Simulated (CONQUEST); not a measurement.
# TaS2 under changes of volume

One of the cells (20.191 Å³/atom); the others are scaled copies at fixed shape and fractional positions:

```xyz
12
Lattice="3.3385 0.0000 0.0000 0.0000 5.7825 0.0000 0.0000 0.0000 12.5511" Properties=species:S:1:pos:R:3 pbc="T T T"
Ta    0.0000    0.0000    3.1378
Ta    1.6693    2.8912    3.1378
Ta    0.0000    0.0000    9.4133
Ta    1.6693    2.8912    9.4133
S     0.0000    3.8550    7.8637
S     1.6693    0.9637    7.8637
S     0.0000    1.9275    1.5881
S     1.6693    4.8187    1.5881
S     0.0000    1.9275    4.6874
S     1.6693    4.8187    4.6874
S     0.0000    3.8550   10.9630
S     1.6693    0.9637   10.9630
```

The cell is a database's computed one.

```yaml
Program: CONQUEST 1.3
Functional: PBE
Potentials_or_basis: PseudoDojo NC PBE, SZP, grid of 32 × 60 × 120 points
k_mesh: 8 × 5 × 3
Occupations: fermi-dirac, width 0.05 eV
Spin: no spin polarisation
```

```csv
volume (Å³/atom),energy over the lowest point (meV/atom),pressure (GPa),largest force (eV/Å)
18.980,66.33,13.2,1.835
19.384,37.86,9.7,1.445
19.788,17.72,6.4,1.073
20.191,5.34,3.5,0.737
20.595,0.00,0.8,0.428
20.999,?,?,?
21.403,6.96,-3.5,0.128
```

What does the run at 20.999 Å³/atom give?

Energy over the lowest point 0.77 meV/atom; pressure -1.3 GPa; largest force 0.144 eV/Å.

Worked out: A Birch-Murnaghan fit of order 3 (a polynomial in V^(-2/3)) to the other rows has its minimum at 20.75 Å³/atom with B0 = V·E''(V) = 121 GPa and B' = 4.4 at fixed shape and positions, which overstates the stiffness. It gives 0.66 meV/atom at 20.999 Å³/atom, against the run's 0.77, and -dE/dV = -1.4 GPa, against -1.3.

Energies are extrapolated to zero smearing.

Caveats: the atomic basis is small; this functional lacks dispersion, which binds the layers, so the pressure and a relaxed spacing across them are unreliable; the basis of atomic orbitals isn't converged, which shifts pressures, moduli and gaps; forces of over 1 eV/Å show positions far from the minimum, so gaps and moduli don't describe the material at rest (some runs).

Time and hardware: 7 timed runs behind this (PBE equation of state) took 83 s to 1.9 min of wall time each (median 91 s), on one thread of Intel Xeon Platinum 8559C (Emerald Rapids). Launch command: `Conquest`. The hosts were shared with other jobs, which can slow a run.
